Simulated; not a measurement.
SiO2 with nitrogen replacing O — gradients around a point defect

Defect: nitrogen replacing O, cell charge -1, 54 atoms; a supercell of SiO2 (quartz type, P3_121) built from a structure deposited in the COD, with the ions relaxed around the defect (PBE).

```cif
data_structure
_symmetry_space_group_name_H-M 'P 1'
_symmetry_Int_Tables_number 1
_cell_length_a 8.5144
_cell_length_b 8.5144
_cell_length_c 10.8182
_cell_angle_alpha 90.000
_cell_angle_beta 90.000
_cell_angle_gamma 120.000
_cell_volume 679.20
loop_
_atom_site_label
_atom_site_type_symbol
_atom_site_fract_x
_atom_site_fract_y
_atom_site_fract_z
_atom_site_occupancy
Si1 Si 0.17720 0.82126 0.16798 1
Si2 Si 0.18146 0.81868 0.66482 1
Si3 Si 0.50855 0.48960 0.16913 1
Si4 Si 0.50932 0.48214 0.66467 1
Si5 Si 0.84702 0.15878 0.16715 1
Si6 Si 0.84564 0.15599 0.66296 1
Si7 Si 0.17553 0.35526 0.33845 1
Si8 Si 0.17767 0.35416 0.83278 1
Si9 Si 0.51002 0.02437 0.33570 1
Si10 Si 0.51356 0.02239 0.83304 1
Si11 Si 0.84250 0.68833 0.33517 1
Si12 Si 0.84642 0.68978 0.83158 1
Si13 Si 0.31208 0.15545 0.00111 1
Si14 Si 0.30291 0.15830 0.49904 1
Si15 Si 0.65035 0.82458 0.00028 1
Si16 Si 0.64229 0.82025 0.49959 1
Si17 Si 0.97652 0.48770 0.00012 1
Si18 Si 0.97956 0.48987 0.49700 1
N19 N 0.16750 0.22953 0.45386 1
O20 O 0.18363 0.22673 0.94267 1
O21 O 0.51334 0.89291 0.44421 1
O22 O 0.52214 0.89790 0.94428 1
O23 O 0.84909 0.56724 0.44905 1
O24 O 0.85024 0.56230 0.94239 1
O25 O 0.43842 0.28896 0.11073 1
O26 O 0.44355 0.28094 0.61335 1
O27 O 0.77742 0.95738 0.10995 1
O28 O 0.76926 0.95234 0.61012 1
O29 O 0.10575 0.62181 0.10869 1
O30 O 0.10791 0.61569 0.61032 1
O31 O 0.37575 0.49222 0.27385 1
O32 O 0.37765 0.48215 0.77492 1
O33 O 0.71133 0.14832 0.27679 1
O34 O 0.71175 0.15200 0.77323 1
O35 O 0.04182 0.81525 0.27561 1
O36 O 0.04729 0.81504 0.77437 1
O37 O 0.18293 0.95419 0.05732 1
O38 O 0.19166 0.94963 0.55483 1
O39 O 0.52296 0.62257 0.05522 1
O40 O 0.51736 0.61887 0.55634 1
O41 O 0.84271 0.28705 0.05571 1
O42 O 0.84847 0.28895 0.55452 1
O43 O 0.44124 0.15420 0.39175 1
O44 O 0.44018 0.14958 0.89149 1
O45 O 0.76846 0.81750 0.38785 1
O46 O 0.77845 0.82173 0.88951 1
O47 O 0.09812 0.49288 0.37935 1
O48 O 0.10601 0.48272 0.89131 1
O49 O 0.37802 0.89527 0.22476 1
O50 O 0.37881 0.88673 0.72742 1
O51 O 0.70932 0.55714 0.22633 1
O52 O 0.71089 0.56102 0.72411 1
O53 O 0.05053 0.24041 0.21692 1
O54 O 0.04144 0.22394 0.72630 1
```

Sites (sets of like atoms) are named by element and the number of their first atom in this list.

The defect sits at fractional position (0.1675, 0.2295, 0.4539).

All values are calculated (DFT, PBE, plane waves and PAW, scalar-relativistic, 420 eV cutoff, Γ-centred 3×3×2 k-points, Fermi–Dirac smearing 0.01 eV, cell charge -1), not measured.

V_zz is the principal component of the electric field gradient with the largest magnitude, η = (V_xx − V_yy)/V_zz and C_Q = eQV_zz/h.

Moments used: Q(14N) = 20.44 mb; Q(17O) = -25.58 mb. A dash for C_Q marks nuclei without such a moment.

The last gradient column comes from a run on the pure host: its own cell of 9 atoms at the same lattice, PBE, 6×6×5 k-points, ions relaxed with PBE. Small differences can come from the two k-meshes.

Task: List the sites by distance from the defect with their parameters.

Result: The run is not spin-polarised.

```
site  atoms alike  distance (Å)  V_zz (10²¹ V/m²)     η  C_Q (MHz)  V_zz (η) in the pure host
   N            1          0.00              2.81  0.60       1.39              O 9.34 (0.25)
Si14            1          1.62             -5.83  0.10          –                0.63 (0.56)
 Si7            1          1.62             -5.60  0.09          –                0.63 (0.56)
 O47            1          2.71              8.54  0.32      -5.28                9.34 (0.25)
 O38            1          2.72              9.21  0.23      -5.69                9.34 (0.25)
 O53            1          2.77              8.94  0.35      -5.53                9.34 (0.25)
 O26            1          2.77              8.70  0.31      -5.38                9.34 (0.25)
 O43            1          2.79              9.27  0.24      -5.73                9.34 (0.25)
 O31            1          2.82              9.21  0.33      -5.70                9.34 (0.25)
Si15            1          6.34              0.75  0.57          –                0.63 (0.56)
 O24            1          7.14              9.32  0.24      -5.77                9.34 (0.25)
```

The nearest sites are listed, then the nearest (where missing) and the farthest of each element: 11 of 54 sites, with |V_zz| up to 9.69 on the others.

Against the pure host, among the host's own atoms, the gradient tensor moves most on Si14 at 1.62 Å, by 5.73 along its most changed direction (V_zz from 0.63 to -5.83, now along another axis); on O24, the farthest listed (7.14 Å), it moves by 0.17. On Si14 and Si7 the largest value lies along another axis than in the host, so the two V_zz can't be compared directly.

The impurity has 2 Si at 1.62 Å, angle 132°.

The defect repeats with the cell of 54 atoms, so it feels its images. Si15 and O24 lie about as near to a second image as to the first, so V_zz and η there (zeros too) aren't those beside a lone defect. A uniform background compensates the cell's charge.

The relaxation (6 steps) took 17 min of wall time (17 min of CPU time) and 1.9 GiB at its peak, on 1 thread of Arm Neoverse V2 (aarch64; 32 cores open to the job, memory cap 3.0 GiB, no GPU), a shared host with a load of 0.7 a core.
